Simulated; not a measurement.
Write a Python script for the program through its Python package that makes a dielectric-dependent hybrid calculation of RbCl, space group Pm-3m. Settings (first run): PBEsol, PAW, the default cutoff (420 eV here), 4×4×4 k-points, fixed occupations.

```
Rb Cl
1.0
     3.93597    0.00000    0.00000
     0.00000    3.93597    0.00000
     0.00000    0.00000    3.93597
Rb Cl
1 1
Direct
  0.00000 0.00000 0.00000
  0.50000 0.50000 0.50000
```

`ddh_rbcl.py`:
```python
import logging
import sys

import dft
from ase import Atoms
import numpy as np

logging.basicConfig(stream=sys.stdout, format="%(levelname)s:%(name)s:%(message)s")
logger = logging.getLogger("calc")
logger.setLevel(logging.INFO)


def count_gap(report):
    # lowest empty less highest filled band, counting bands; zero where they overlap
    return max(report.get("gap_by_band_count_ev") or 0.0, 0.0)

atoms = Atoms(
    ["Rb", "Cl"],
    scaled_positions=[
        (0.0, 0.0, 0.0),
        (0.5, 0.5, 0.5),
    ],
    cell=[
        (3.935971, 0.0, 0.0),
        (0.0, 3.935971, 0.0),
        (0.0, 0.0, 3.935971),
    ],
    pbc=True,
)
xtal = dft.Crystal.from_ase(atoms)

calculation = xtal.calculation().kpoints(4, 4, 4).occupations("fixed").band_table()
semilocal = calculation.functional("pbesol").run(threads=1, backend="cpu").report
hybrid = calculation.functional(exchange="pbesol", correlation="pbesol", exact_fraction="inverse_dielectric").run(threads=1, backend="cpu").report
alpha = hybrid["hybrid"]["exact_exchange_fraction"]
logger.info(f"fraction of exact exchange {alpha:.4f}, so eps_inf = {1 / alpha:.2f}")
logger.info(f"gap by band count: {count_gap(semilocal):.3f} eV semilocal, {count_gap(hybrid):.3f} eV hybrid")
```

`python ddh_rbcl.py` gives:
```text
DeckWarning: basis.ecutwfc = 420 eV, auto-derived from the records' recommended cutoffs: set by Rb (normal level)
INFO:calc:fraction of exact exchange 0.3711, so eps_inf = 2.69
INFO:calc:gap by band count: 4.772 eV semilocal, 7.902 eV hybrid
```
(Warnings from the package without file and line.)

The fraction is 0.3711, one over a mean dielectric constant (a third of the trace) of 2.69. It opens the gap from 4.772 to 7.902 eV, by 3.13 eV.

Notes:
- This cell is a computed structure, which may not be the phase found in nature.
- Gaps and levels are Kohn-Sham values on a finite set of k-points, without spin-orbit coupling.
- The gaps are those of a coarse mesh; the run finds the dielectric constant of the semilocal functional on meshes of its own.
- It ran for 20 s on 1 thread of Arm Neoverse V2, with other jobs on the host, peak memory 0.82 GiB.
